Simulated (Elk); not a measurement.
Crystal: MgS (Niningerite).

```
S Mg
1.0
     0.00000    2.60165    2.60165
     2.60165    0.00000    2.60165
     2.60165    2.60165    0.00000
S Mg
1 1
Direct
  0.50000 0.50000 0.50000
  0.00000 0.00000 0.00000
```

Program: Elk 11.2.3 (patched build). Alike in all runs: task band structure; potentials or basis APW+lo; no spin polarisation; cell as given; k mesh 9 × 9 × 9; smearing fermi-dirac 0.05 eV; rgkmax 8.

**Question.** Order these runs on this cell by their band gap on the k mesh, lowest first.
A. level TB-mBJ; mixtype 1; beta0 0.15; metagga yes
B. level PBE; epspot 1e-06; tforce yes
C. level LDA; epspot 1e-06; tforce yes

**Answer.** C (2.69 eV), B (2.92 eV), A (4.13 eV).

Caveats: the mesh misses the band edges, which the band path finds closer together; this is a model potential without an energy functional, so only levels have meaning (some runs).

Wall-clock times with 2 atoms in the input: LDA band structure, 9.7 s; PBE band structure, 10 s; TB-mBJ band structure, 41 s. They ran on 2 threads of Arm Neoverse V2. Each time covers all that its run computed. The hosts were shared, so the times are rough.
